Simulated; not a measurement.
Polymorphs of NbRu3C

Computed with DFT PBE, scalar-relativistic, plane waves, PAW. All cells share a 420 eV cutoff and Γ-centred k meshes spaced at most about 0.3 Å⁻¹ (about 0.25 or finer for metals, 2π included). Spin is collinear in cells that carry moments; the others ran without spin or lost their moments.

Energies over the elements count from the elements' standard structures at the same level, with no fitted energy shifts.

All energies are static (0 K, no zero-point motion). Larger cells and other orderings weren't all tried, so the list isn't exhaustive. The reference form of C is held partly by dispersion forces, which this level lacks. The magnetic state reached may not be the lowest.

Invented guesses and database cells were relaxed alike, and ends that match in structure, energy and magnetic state were merged. ΔE counts from the first row. Coordination counts Nb or Ru atoms around C (for each partner element, those within 1.25 times its shortest distance or 1.15 times the sum of covalent radii, where it is the nearest in units of that sum or under 1.3). The ends were matched against large subsets of the Crystallography Open Database and the Materials Project, so a missing match doesn't prove that a structure is unreported.

| # | reached from | type and space group | atoms | Å³/atom | coordination | ΔE (meV/atom) | gap on mesh (eV) | moments | in databases |
| --- | --- | --- | --- | --- | --- | --- | --- | --- | --- |
| 1 | a Materials Project cell | antiperovskite, Pm-3m (No. 221) | 5 | 13.3 | C 6 | 0 | 0.00 | none | Materials Project |
| 2 | random cell | P-6m2 (No. 187) | 5 | 14.0 | C 6 | 529 | 0.00 | none | no match |
| 3 | random cell | P6/mmm (No. 191) | 5 | 19.6 | C 2 | 2018 | 0.00 | parallel, 0.7 μB | no match |

The lowest: Space group Pm-3m (No. 221), cubic, a = 4.049 Å. Nb has 12 Ru at 2.86 Å; Ru has 2 C at 2.02 Å, 4 Nb at 2.86 Å and 8 Ru at 2.86 Å; C has 6 Ru at 2.02 Å. Its energy over the elements is −0.04 eV/atom. Whether it is stable depends on the other phases of the system, which aren't compared here. Materials Project cells can be hypothetical, and an observed structure of this formula, if there is one, may be missing.

```xyz
5
Lattice="4.0491 0.0000 0.0000 0.0000 4.0491 0.0000 0.0000 0.0000 4.0491" Properties=species:S:1:pos:R:3 pbc="T T T"
Nb    0.0000    0.0000    0.0000
Ru    0.0000    2.0246    2.0246
Ru    2.0246    0.0000    2.0246
Ru    2.0246    2.0246    0.0000
C     2.0246    2.0246    2.0246
```

The second: Space group P-6m2 (No. 187), hexagonal, a = 5.396 Å, c = 2.772 Å. Nb is surrounded by 6 Ru at 2.70 Å and 2 Nb at 2.77 Å; Ru has 2 C at 2.10 Å, 6 Ru at 2.66–2.77 Å and 2 Nb at 2.70 Å; C has 6 Ru at 2.10 Å. Counting Nb or Ru atoms around C, the first and the second both have C 6. Cells relaxed within their symmetry can be saddle points.

```cif
data_structure
_symmetry_space_group_name_H-M 'P-6m2'
_symmetry_Int_Tables_number 187
_cell_length_a 5.3961
_cell_length_b 5.3961
_cell_length_c 2.7716
_cell_angle_alpha 90.000
_cell_angle_beta 90.000
_cell_angle_gamma 120.000
_cell_volume 69.89
loop_
_atom_site_label
_atom_site_type_symbol
_atom_site_symmetry_multiplicity
_atom_site_Wyckoff_symbol
_atom_site_fract_x
_atom_site_fract_y
_atom_site_fract_z
_atom_site_occupancy
Nb1 Nb 1 f 0.66667 0.33333 0.50000 1
Ru1 Ru 3 k 0.16412 0.83588 0.50000 1
C1 C 1 c 0.33333 0.66667 0.00000 1
```

Some types were kept out of the candidates beforehand, so the set may lack a known form.
